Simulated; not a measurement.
# WN: LAPW beside PAW

Does the method matter for WN? The same cell, functional and mesh are run with full-potential LAPW, frozen-core PAW and datasets made for this crystal.

Computed with an electronic-structure code (DFT PBE, scalar-relativistic, unless a step's input says otherwise).

### Step 1. The starting structure

The structure is hexagonal, space group P-6m2 (No. 187). The conventional cell has a = 2.890 Å, b = 2.890 Å, c = 2.830 Å, α = 90.00°, β = 90.00°, γ = 120.00°. Around W (site symmetry -6m2) lie 6 N at 2.19 Å. N (site symmetry -6m2) is surrounded by 6 W at 2.19 Å.

As a file:

```
W N
1.0
     2.89000    0.00000    0.00000
    -1.44500    2.50281    0.00000
     0.00000    0.00000    2.83000
W N
1 1
Direct
  0.33333 0.66667 0.50000
  0.00000 0.00000 0.00000
```

The geometry is a database entry used as it stands. It may stem from high pressure or temperature, or be incomplete, so it serves as a test cell.

Atoms are numbered in the order of the input: W1, N2.

### Step 2. Full-potential LAPW

Input file input.yaml:

```yaml
crystal:
  lattice:
    - [2.8899985204, 0.0, 0.0]
    - [-1.4449992602, 2.5028121356, 0.0]
    - [0.0, 0.0, 2.83]
  atoms:
    - { symbol: W, position: [0.3333333333, 0.6666666667, 0.5] }
    - { symbol: "N", position: [0.0, 0.0, 0.0] }
kpoints:
  mp_grid: { grid: [16, 16, 14] }
  band_path:
    path:
      - [0.0, 0.0, 0.0]
      - [0.5, 0.0, 0.0]
      - [0.3333333333, 0.3333333333, 0.0]
      - [0.0, 0.0, 0.0]
      - [0.0, 0.0, 0.5]
      - [0.5, 0.0, 0.5]
      - [0.3333333333, 0.3333333333, 0.5]
      - [0.0, 0.0, 0.5]
      - [0.5, 0.0, 0.5]
    npoints: 8
scf:
  occupations: { method: fermi_dirac, width: 0.05 }
hamiltonian:
  xc: pbe
  pseudopotentials: { kind: all_electron, lapw: { basis_error: 0.0005 } }
output:
  forces: true
  stress: true
  eigenvalues: true
  fatbands: true
  populations: true
  dos: { projected: true, de: 0.2, e_range: [-14, 8] }
```

What it wrote:

```text
W: projections on atomic orbitals take those of the free atom 1s2 2s2 2p6 3s2 3p6 3d10 4s2 4p6 4d10 4f14 5s2 5p6 5d4 6s2, of charge +0.00 (hamiltonian.pseudopotentials.projection_atoms)
N: projections on atomic orbitals take those of the free atom 1s2 2s2 2p3, of charge +0.00 (hamiltonian.pseudopotentials.projection_atoms)
LAPW: plane waves up to 10.104 Å⁻¹, error target 5.0e-4 eV per atom; small_component_spin mean_spin; N in spheres of 0.932 Å, 7 of its electrons in bands, Dirac shells []; W in spheres of 1.255 Å, 44 of its electrons in bands, Dirac shells []
Engine: dft
Pseudopotentials: kind: all_electron
Pseudopotential: W, LAPW, valence charge 44, Koelling and Harmon's equation, gaussian nucleus
Pseudopotential: N, LAPW, valence charge 7, Koelling and Harmon's equation, gaussian nucleus
Functional definition: PBE
  parameter kappa = 0.804
  parameter beta = 0.06672455060314922
  exchange = pbe_x(kappa = kappa, mu = beta*pi^2/3)
  correlation = pbe_c(beta = beta)
Crystal: 2 atoms, lattice volume = 20.470 Å³
Basis set: ecut = 388.98559182966864 eV, 381 PW (Γ), exchange–correlation at level 2
Bands: 31, of which v1, the nominal top of the filled ones, is band 26 counted from 1 (25 counted from 0)
Symmetry: 12 space group operations
Space group: P-6m2 (ITA 187), of the structure as read, at distance tolerance 2.7e-5 Å
k-points: 240 of 3584 (time reversal used)
Non-local potential: W, projectors of the file, none
Non-local potential: N, projectors of the file, none
Initial density: superposition of atomic densities (chi_scale 0.1, normalization cell, long waves kept (reshape's long-wave potential 0.00 eV rms))
Initial wavefunctions: plane waves of lowest kinetic energy (no species holds an atomic orbital)
Functional: x = pbe(κ = 0.804, μ = 0.2195149727645171), c = pbe(β = 0.06672455060314922)
iter 1 solved again at ethr=5.77e-3 eV; its pass at ethr=1.00e-1 eV (dr2=2.94e0 eV) is discarded
SCF iter   1: F=—  HF=-440693.612357 eV  |F-HF|=—  |Δ(HF+E_count)|=         —  Δρ=1.15e-1  dr2=2.94e0  ethr=5.77e-3  ⟨swp⟩=2.0  Hψ=47387  notcnv=0
preconditioner: auto → none  [metal: Δε(μ)=0.030 eV  Ē_g=28.154 eV  σ=0.050 eV  W_gap=0.15  n_scr=8 (ndim 8)  ℏωp=45.7 eV  f_vac=0.000  D(μ)=0.87/eV (n_scr^D=8)  sad-step TF]
iter 2 solved again at ethr=1.23e-4 eV; its pass at ethr=5.76e-3 eV (dr2=6.26e-2 eV) is discarded
SCF iter   2: F=—  HF=-440692.525620 eV  |F-HF|=—  |Δ(HF+E_count)|=    1.09e0  Δρ=2.24e-2  dr2=6.26e-2  ethr=1.23e-4  ⟨swp⟩=2.0  Hψ=38189  notcnv=0
SCF iter   3: F=—  HF=-440692.476198 eV  |F-HF|=—  |Δ(HF+E_count)|=   4.94e-2  Δρ=1.41e-2  dr2=3.01e-2  ethr=1.23e-4  ⟨swp⟩=2.0  Hψ=23520  notcnv=0
SCF iter   4: F=—  HF=-440692.485596 eV  |F-HF|=—  |Δ(HF+E_count)|=         —  Δρ=2.26e-3  dr2=7.46e-4  ethr=5.91e-5  ⟨swp⟩=2.0  Hψ=22599  notcnv=0
the basis was enlarged: its passes take 868.0 KiB over the memory plan, 1 of 1 planned eigensolver slots
SCF iter   5: F=—  HF=-440692.480647 eV  |F-HF|=—  |Δ(HF+E_count)|=   4.95e-3  Δρ=1.02e-3  dr2=1.33e-4  ethr=1.46e-6  ⟨swp⟩=2.0  Hψ=22275  notcnv=0
SCF iter   6: F=—  HF=-440692.480668 eV  |F-HF|=—  |Δ(HF+E_count)|=   2.06e-5  Δρ=3.60e-4  dr2=2.27e-5  ethr=2.61e-7  ⟨swp⟩=2.0  Hψ=22272  notcnv=0
SCF iter   7: F=—  HF=-440692.480665 eV  |F-HF|=—  |Δ(HF+E_count)|=   3.04e-6  Δρ=3.25e-5  dr2=1.15e-7  ethr=4.44e-8  ⟨swp⟩=2.0  Hψ=22272  notcnv=0
SCF iter   8: F=-440692.480665 eV  HF=-440692.480665 eV  |F-HF|=6.93e-9  |Δ(HF+E_count)|=   1.12e-7  Δρ=6.20e-6  dr2=2.82e-9  ethr=2.26e-10  ⟨swp⟩=3.0  Hψ=23033  notcnv=0
SCF 1 converged in 8 iterations: F = -440692.480665 eV  dr2 = 2.82e-9
the search or the solves at the SCF's close seem to have found levels that the self-consistency loop had missed (the run counts 1). By its estimate they hold under 1e-12 electrons; where the run keeps them, the occupations were computed again with them
NSCF: frozen V_eff on 65 k-points
SCF converged after 8 iterations
Free energy (F): -440692.480665 eV
Harris-Foulkes:  -440692.480665 eV  (|F-HF|=6.93e-9)
Internal energy: -440692.472080 eV  (E = F + TS)
E sigma→0 (E₀):  -440692.476372 eV
Entropy (-TS):   -0.008585 eV (-4.292 meV/atom)
Fermi energy:    28.079327 eV
--- Per-component energies (eV) ---
  E_band       = -5090.769926
  E_kinetic    = 493370.779203
  E_xc         = -9021.698711
  E_electrostatic = -925041.552572  (all electrons and nuclei)
  E_smearing   = -0.008585  (= −TS)
  E_closure    = 0.000000  (closes the sum)
  E_atoms      = -440672.531138  (free atoms, spherical and without spin; not in F)
  Σ components = -440692.480665   (vs F -440692.480665, Δ=0.00e0)
  Basis errors (estimates in eV, not in F): energy 1.7e-4 per atom: plane waves 1.5e-4 (8.2e-5 summed), levels above the bands 1.1e-95, relativity 2.3e-8, radial functions 2.3e-5, core shells 3.9e-7; eigenvalues (radial functions only) 2.0e-6; not estimated: angular momenta, meshes, grids; target (lapw.basis_error) 5.0e-4; muffin-tin radii N 0.932 Å, W 1.255 Å
--- Forces (eV/Å), atoms counted from 1 ---
  atom   1  W     -0.00000000    -0.00000000     0.00000000
  atom   2  N      0.00000000     0.00000000     0.00000000
  max |Σ_I F_I| component: 1.27e-16 eV/Å
--- Stress (GPa, compression-positive) ---
        0.250194      -0.000000      -0.000000
        0.000000       0.250194      -0.000000
       -0.000000      -0.000000      14.745141
  P = ⅓ Tr σ = 5.0818 GPa (50.818 kbar)
--- Band table (eV; the first three rows and the last of 240) ---
  k-point 0: bands = ["-391.6271", "-391.5480", "-391.5480", "-351.3842", "-206.6667", "-206.6667", "-206.6542", "-206.5866", "-206.5866", "-47.6538", "-11.8609", "-11.4968", "-11.4968", "-1.8459", "-1.8459", "-1.8430", "-1.8279", "-1.8279", "-1.7612", "-1.7142", "8.4658", "21.6745", "21.6745", "21.7293", "23.6177", "28.9635", "29.5040", "29.5040", "29.7837", "29.7837", "39.8843"]
  k-point 1: bands = ["-391.6271", "-391.5480", "-391.5480", "-351.3842", "-206.6667", "-206.6667", "-206.6542", "-206.5866", "-206.5866", "-47.6516", "-11.9028", "-11.4933", "-11.4933", "-1.8451", "-1.8451", "-1.8445", "-1.8283", "-1.8283", "-1.7611", "-1.7142", "8.5716", "21.4541", "21.7194", "21.7194", "23.8054", "28.7181", "28.7181", "29.1613", "30.3914", "30.3914", "40.1109"]
  k-point 2: bands = ["-391.6271", "-391.5480", "-391.5480", "-351.3842", "-206.6667", "-206.6667", "-206.6542", "-206.5866", "-206.5866", "-47.6456", "-12.0187", "-11.4834", "-11.4834", "-1.8489", "-1.8427", "-1.8427", "-1.8293", "-1.8293", "-1.7608", "-1.7141", "8.8760", "20.7335", "21.8466", "21.8466", "24.3540", "27.7933", "27.7933", "29.6764", "30.7786", "30.7786", "40.7068"]
  k-point 239: bands = ["-391.6271", "-391.5480", "-391.5480", "-351.3842", "-206.6667", "-206.6667", "-206.6542", "-206.5866", "-206.5866", "-47.5413", "-12.4306", "-12.0480", "-11.9343", "-1.8562", "-1.8414", "-1.8394", "-1.8345", "-1.8259", "-1.7500", "-1.7277", "10.7001", "17.9873", "19.6177", "22.4195", "25.6085", "30.3157", "30.6847", "32.5814", "33.7936", "35.6182", "37.7262"]
--- Löwdin populations: 2 sites ---
  site symbol       q [e]
     0      W     73.2236
     1      N      7.6783
  spilling = 0.001212 (of n_electrons = 81.000000)
```

Wall time 2.1 min (1 thread, shared host).

Read from it: pressure 5.08 GPa; no gap.

At the corners of the path (eV, zero at the Fermi level):

| point | band 22 | band 23 | band 24 | band 25 | band 26 | band 27 | band 28 |
| --- | --- | --- | --- | --- | --- | --- | --- |
| Γ | -6.40 | -6.40 | -6.35 | -4.46 | 0.88 | 1.42 | 1.42 |
| M | -10.22 | -6.99 | -5.59 | -4.80 | 0.52 | 1.90 | 2.81 |
| K | -9.54 | -7.51 | -6.95 | -1.84 | -1.25 | -0.59 | 0.44 |
| Γ | -6.40 | -6.40 | -6.35 | -4.46 | 0.88 | 1.42 | 1.42 |
| A | -11.24 | -5.55 | -5.55 | -2.32 | -2.32 | 0.48 | 1.26 |
| L | -9.22 | -8.00 | -7.58 | -2.21 | 2.28 | 2.81 | 3.41 |
| H | -10.14 | -8.44 | -5.64 | -2.43 | 2.25 | 2.56 | 4.57 |
| A | -11.24 | -5.55 | -5.55 | -2.32 | -2.32 | 0.48 | 1.26 |
| L | -9.22 | -8.00 | -7.58 | -2.21 | 2.28 | 2.81 | 3.41 |

States per cell, counted by energy window (eV from the Fermi level, on a grid of 0.20 eV):

| from | to | total | W 5d | N 2p |
| --- | --- | --- | --- | --- |
| -10 | -9 | 1.35 | 0.46 | 0.74 |
| -9 | -8 | 0.78 | 0.27 | 0.45 |
| -8 | -7 | 1.20 | 0.39 | 0.74 |
| -7 | -6 | 1.74 | 0.53 | 1.15 |
| -6 | -5 | 0.85 | 0.29 | 0.54 |
| -5 | -4 | 0.44 | 0.30 | 0.12 |
| -4 | -3 | 1.02 | 0.83 | 0.11 |
| -3 | -2 | 0.53 | 0.42 | 0.06 |
| -2 | -1 | 0.15 | 0.14 | 0.00 |
| -1 | 0 | 0.73 | 0.61 | 0.08 |
| 0 | 1 | 1.38 | 1.07 | 0.21 |
| 1 | 2 | 1.46 | 1.07 | 0.21 |
| 2 | 3 | 2.14 | 1.54 | 0.33 |
| 3 | 4 | 1.26 | 0.83 | 0.32 |
| 4 | 5 | 0.97 | 0.52 | 0.33 |

### Step 3. Frozen-core PAW

input.yaml, as its differences from that of step 2:

```diff
@@ -26,3 +26,3 @@
   xc: pbe
-  pseudopotentials: { kind: all_electron, lapw: { basis_error: 0.0005 } }
+  pseudopotentials: { kind: paw }
 output:
@@ -31,4 +31,5 @@
   eigenvalues: true
-  fatbands: true
+  efg: { contact_densities: true }
   populations: true
+  bader: true
   dos: { projected: true, de: 0.2, e_range: [-14, 8] }
```

What it wrote, cut to the lines that bear on the results:

```text
W: output.efg is read without spin–orbit coupling, which moves field gradients at and beside such atoms by some per cent and up to a factor of two; PAW files take it under magnetization.noncollinear and magnetization.spin_orbit
[...]
Pseudopotentials: kind: paw
Pseudopotential: W, paw, valence charge 14, recommended cutoff 420 eV (normal)
Pseudopotential: N, paw, valence charge 5, recommended cutoff 420 eV (normal)
[... 1 set-up line as earlier in the session ...]
[...]
Crystal: 2 atoms, lattice volume = 20.470 Å³
Basis set: ecut = 420 eV, 405 PW (Γ), exchange–correlation on 40×40×40 points (8 copies of the dense FFT grid, shifted against one another)
Bands: 14, of which v1, the nominal top of the filled ones, is band 10 counted from 1 (9 counted from 0)
[... 2 set-up lines as earlier in the session ...]
[...]
  P = ⅓ Tr σ = 4.9652 GPa (49.652 kbar)
--- PAW observables at the nuclei: V_zz in 10²¹ V/m², potentials from the cell's mean, atoms counted from 1 ---
  atom   1  W  V_zz =   +13.909225   η = 0.0000   by run symmetry: allowed
            electrostatic potential = -14818.904848 V   contact ρ = 8821948.703326 e/Å³
  atom   2  N  V_zz =    +0.241637   η = 0.0000   by run symmetry: allowed
            electrostatic potential = -530.334896 V   contact ρ = 1414.186727 e/Å³
--- Band table (eV; the first three rows and the last of 240) ---
  k-point 0: bands = ["-52.7655", "-16.9758", "-16.5980", "-16.5980", "3.3433", "16.5553", "16.5553", "16.6089", "18.4971", "23.8421", "24.3802", "24.3802", "24.6672", "24.6672"]
[...]
--- Löwdin populations: 2 sites ---
  site symbol       q [e]
     0      W     13.2343
     1      N      5.6651
  spilling = 0.005292 (of n_electrons = 19.000000)
--- Bader charges: 2 sites ---
  site symbol  charge [e]  shift [e]
     0      W      1.4465     0.0027
     1      N     -1.4465     0.0027
  estimated error of the sums over rays = 3.9e-4 e
```

Run time: 36 s. Hardware: 1 thread, shared host.

Result: pressure 4.97 GPa; no gap; Vzz W1 13.91 (η = 0.00), N2 0.24 (η = 0.00) (10²¹ V/m²).

| atom | Bader charge (e) | basin volume (Å³) |
| --- | --- | --- |
| W1 | +1.45 | 11.57 |
| N2 | -1.45 | 8.90 |

### Step 4. Datasets made for this crystal

input.yaml, as its differences from that of step 3:

```diff
@@ -26,3 +26,3 @@
   xc: pbe
-  pseudopotentials: { kind: paw }
+  pseudopotentials: { kind: all_electron, datasets: crystal }
 output:
@@ -32,4 +32 @@
   efg: { contact_densities: true }
-  populations: true
-  bader: true
-  dos: { projected: true, de: 0.2, e_range: [-14, 8] }
```

What it wrote, cut to the lines that bear on the results:

```text
[...]
band count auto-derived: 15 (N_el = 19.0; filled up to band 10; 14 by the electrons, moments and atoms)
W: output.efg is read without spin–orbit coupling, which moves field gradients at and beside such atoms by some per cent and up to a factor of two; PAW files take it under magnetization.noncollinear and magnetization.spin_orbit
[...]
[... 1 set-up line as earlier in the session ...]
Pseudopotential: W, paw, valence charge 28, recommended cutoff 360 eV (normal), Koelling and Harmon's equation, gaussian nucleus
Pseudopotential: N, paw, valence charge 5, recommended cutoff 360 eV (normal), Koelling and Harmon's equation, gaussian nucleus
[... 1 set-up line as earlier in the session ...]
[...]
Crystal: 2 atoms, lattice volume = 20.470 Å³
Basis set: ecut = 360 eV, 315 PW (Γ), exchange–correlation on 36×36×36 points (8 copies of the dense FFT grid, shifted against one another)
[...]
  atom   1  W      0.00000000     0.00000000     0.00000000
  atom   2  N      0.00000000     0.00000000     0.00000000
[...]
--- Stress (GPa, compression-positive) ---
        0.249795       0.000000      -0.000000
        0.000000       0.249795      -0.000000
       -0.000000      -0.000000      14.742930
  P = ⅓ Tr σ = 5.0808 GPa (50.808 kbar)
  It holds what live shells' own plane waves past their cutoff add
--- PAW observables at the nuclei: V_zz in 10²¹ V/m², potentials from the cell's mean, atoms counted from 1 ---
  atom   1  W  V_zz =   +14.563465   η = 0.0000   by run symmetry: allowed
            electrostatic potential = -14818.735398 V   contact ρ = 8817610.193140 e/Å³
  atom   2  N  V_zz =    +0.228419   η = 0.0000   by run symmetry: allowed
            electrostatic potential = -530.394775 V   contact ρ = 1414.445362 e/Å³
--- Band table (eV; the first three rows and the last of 240) ---
  k-point 0: bands = ["-47.6538", "-11.8610", "-11.4968", "-11.4968", "8.4658", "21.6745", "21.6745", "21.7293", "23.6177", "28.9635", "29.5040", "29.5040", "29.7837"]
[...]
```

It took 97 s on 1 thread, shared host.

In short: pressure 5.08 GPa; no gap; Vzz W1 14.56 (η = 0.00), N2 0.23 (η = 0.00) (10²¹ V/m²).

| atom | contact density (e/Å³) |
| --- | --- |
| W1 | 8817610 |
| N2 | 1414.445 |

### Step 5. Side by side

```
          method  pressure (GPa)  Vzz W1 (10²¹ V/m²)  Vzz N2 (10²¹ V/m²)  SCF cycles, all passes
            LAPW            5.08                   –                   –                       8
             PAW            4.97               13.91                0.24                       6
crystal datasets            5.08               14.56                0.23                       8
```

### Step 6. Summary of results

```
           quantity                                           value
           pressure  LAPW 5.08, PAW 4.97, crystal datasets 5.08 GPa
         gap (LAPW)                                            none
Bader charges (PAW)                            W1 +1.45, N2 -1.45 e
```

**Reading.** At this geometry the cell is under compression of 5.1 GPa, so it would expand if let go. The count of 51 electrons in bands leaves a band partly filled, so there is no gap. Within 0.3 eV of the Fermi level the largest projected share is W 5d (80 %). The projection holds only the free atom's occupied shells (W 6s, W 5d, N 2s, N 2p in this range). The field gradient at W1, the largest by crystal datasets, is 13.91 by PAW and 14.56 by crystal datasets (10²¹ V/m²), within 5 %. No spin–orbit coupling: at heavy atoms the gradients can be off by tens of per cent for that reason. In pressure, PAW differs from LAPW by -0.12 GPa. LAPW took about 3 times as long as PAW (2.1 min against 36 s, on a shared host and with the outputs that each input asks for). Spin-orbit coupling is left out, though the cell holds W; in elements this heavy it can shift bands and gaps by tenths of an eV. WN has an odd count of electrons, so a run without spin can force a false metal and spoil its energy.
